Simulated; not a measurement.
## Forms of Al₃GaN₄: one energy to predict

These are results of an electronic-structure code, DFT PBE, scalar-relativistic, plane waves, PAW, not measurements. All cells share a 420 eV cutoff and Γ-centred k meshes spaced at most about 0.3 Å⁻¹ (2π included). No spin polarisation.

These are static total energies at zero pressure. Rows are sorted by volume; energies count from the lowest form computed. Coordination counts N atoms around Al and Ga (those within 1.25 times the shortest such distance or 1.15 times the sum of covalent radii). The table shows 7 of 9 forms computed.

```
row    form             source  atoms  coordination  V (Å³/atom)  gap on mesh (eV)  ΔE (meV/atom)
  1    Cmmm           invented      8    Al 6, Ga 6          8.8              2.54            265
  2  I4/mmm           invented      8    Al 6, Ga 6          8.8              2.28            267
  3  P4/mmm           invented      8    Al 6, Ga 6          8.8              2.33            265
  4      Pm  Materials Project      8    Al 4, Ga 4         10.9              3.37              0
  5   I-42m           invented      8    Al 4, Ga 4         10.9              3.30              ?
  6   P-43m  Materials Project      8    Al 4, Ga 4         10.9              3.30             14
  7   P-4m2           invented      8    Al 4, Ga 4         10.9              3.21             15
```

The cell of row 5:

```yaml
crystal:
  lattice:
    - [-2.21962, 2.21962, 4.43738]
    - [2.21962, -2.21962, 4.43738]
    - [2.21962, 2.21962, -4.43738]
  atoms:
    - { symbol: Al, position: [0.75000, 0.25000, 0.50000] }
    - { symbol: Al, position: [0.25000, 0.75000, 0.50000] }
    - { symbol: Al, position: [0.50000, 0.50000, 0.00000] }
    - { symbol: Ga, position: [0.00000, 0.00000, 0.00000] }
    - { symbol: N, position: [0.61508, 0.12893, 0.00000] }
    - { symbol: N, position: [0.12893, 0.61508, 0.00000] }
    - { symbol: N, position: [0.87106, 0.87106, 0.48614] }
    - { symbol: N, position: [0.38492, 0.38492, 0.51385] }
```

**Question.** How far above the lowest form does the open row lie?

**Answer.** 12 meV/atom, which puts it above row 4 and level, within the accuracy, with row 6. Counting N atoms around Al and Ga, row 5 and the lowest form (row 4) both have Al 4, Ga 4.

Materials Project cells can be hypothetical, and an observed structure of this formula, if there is one, may be missing.

Kohn–Sham gaps at this level usually fall short of measured ones. Cells relaxed within their symmetry can be saddle points. Some structure types and database cells were kept out of the candidates from the start, so a known form may be missing.
